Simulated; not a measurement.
# ScCd: biaxial strain in the a-b plane

An exercise on one series of results from a longer session: the logs are not shown, and one member is left open.

Program: an electronic-structure code. Level of theory: DFT PBE, scalar-relativistic, plane waves, PAW. These are calculated values, not measurements.

2 further runs of the same task are left out: 2 set aside as unsound or not needed.

## The structure to begin with

The structure is cubic, space group Pm-3m (No. 221). The conventional cell has a = 3.543 Å, b = 3.543 Å, c = 3.543 Å, α = 90.00°, β = 90.00°, γ = 90.00°. Around Sc (site symmetry m-3m) lie 8 Cd at 3.07 Å. Cd (site symmetry m-3m) is surrounded by 8 Sc at 3.07 Å.

Structure file:

```
Sc Cd
1.0
     3.54295    0.00000    0.00000
     0.00000    3.54295    0.00000
     0.00000    0.00000    3.54295
Sc Cd
1 1
Direct
  0.50000 0.50000 0.50000
  0.00000 0.00000 0.00000
```

It goes back to an entry of the Materials Project, which need not be the stable form.

This cell was relaxed beforehand with the same method: volume 22.24 Å³/atom, gap on the mesh none (metal).

The unstrained cell was computed beforehand with the same settings: E(σ→0) = -10390.8583 eV for 2 atoms, gap none (metal).

Set-up of the first run:

input.yaml

```yaml
crystal:
  lattice:
    - [3.5075231996, 0.0, 0.0]
    - [0.0, 3.5075231996, 0.0]
    - [0.0, 0.0, 3.5642104433]
  atoms:
    - { symbol: Sc, position: [0.5, 0.5, 0.5] }
    - { symbol: Cd, position: [0.0, 0.0, 0.0] }
basis:
  ecutwfc: 420
kpoints:
  mp_grid: { grid: [12, 12, 12] }
hamiltonian:
  xc: pbe
scf:
  occupations: { method: gaussian, width: 0.1 }
output:
  forces: true
  stress: true
  eigenvalues: true
relax:
  adjacent_minimum: "off"
  f_tol: 0.008
  max_steps: 40
  cell: { stress_tol: 0.015, fix: [a, b, gamma] }
```

Steps of the session up to this table: Strain -1.0 %; At +1.0 %; At -2.0 %; At +2.0 %; Strain -3.0 %; At +3.0 %.

One of the session's tables, all rows but one given; the rest of the session is left out.

Lengths are those of the vectors of the cell that was run; stresses in GPa:

| strain (%) | ΔE (meV/atom) | a (Å) | b (Å) | c (Å) |
| --- | --- | --- | --- | --- |
| -3.0 | 7.6 | 3.437 | 3.437 | 3.709 |
| -2.0 | 3.5 | 3.472 | 3.472 | 3.647 |
| -1.0 | 0.9 | 3.508 | 3.508 | 3.592 |
| +0.0 | 0.0 | 3.543 | 3.543 | 3.543 |
| +1.0 | 0.9 | 3.578 | 3.578 | 3.496 |
| +2.0 | ? | ? | ? | ? |
| +3.0 | 8.6 | 3.649 | 3.649 | 3.414 |

Q: Estimate the row for strain (%) = +2.0 from the others.

Worked estimate for «ΔE (meV/atom)». A straight line through the neighbours (1.0, 0.9) and (3.0, 8.6) gives 0.9 + (8.6 − 0.9) × (2.0 − 1.0) / (3.0 − 1.0) = 4.8; a parabola fitted to 3 rows on both sides gives 3.8.

**Answer.** ΔE (meV/atom): 3.7; a (Å): 3.614; b (Å): 3.614; c (Å): 3.454. In «ΔE (meV/atom)» the line misses by +1.1 and the parabola by +0.1.

ΔE is over the unstrained cell. Stress in GPa, positive in compression, on the Cartesian axes of the input. 

Wall times with 2 atoms in the input: PBE single point, 3.1 s on one thread; PBE cell relaxation (7 runs), 3.8 to 15 s each on 1 to 4 threads. They ran on AMD EPYC 7R43 (Zen 3), where recorded. Each time covers all that its run computed. Some hosts were shared, and the program was a development build.
